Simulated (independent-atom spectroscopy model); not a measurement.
# X-ray optical constants of Cs₂LiLuCl₆

Material: Cs₂LiLuCl₆, density 3.745 g/cm³ (from a DFT-relaxed cell). With n = 1 − δ + iβ, δ and β are computed by summing Henke factors over the formula unit; they are rough near edges. The attenuation length counts photoabsorption alone, and no critical angle is given where β exceeds 0.3 δ.

```
hν (eV)          δ          β  attenuation length (μm)  critical angle (°)
  91.84  7.914e-03  2.180e-02                   0.0493                   –
    212  3.546e-03  4.881e-03                   0.0953                   –
    251  3.858e-03  3.731e-03                    0.105                   –
  392.4  2.431e-03  1.418e-03                    0.177                   –
  676.8  8.607e-04  3.004e-04                    0.485                   –
   1740  1.816e-04  5.963e-05                    0.951                   –
 6403.8  1.588e-05  2.129e-06                     7.24               0.323
 8047.8  1.018e-05  9.340e-07                     13.1               0.259
  15700  2.733e-06  1.323e-07                     47.5               0.134
```

The total electron density is 0.977 per Å³.
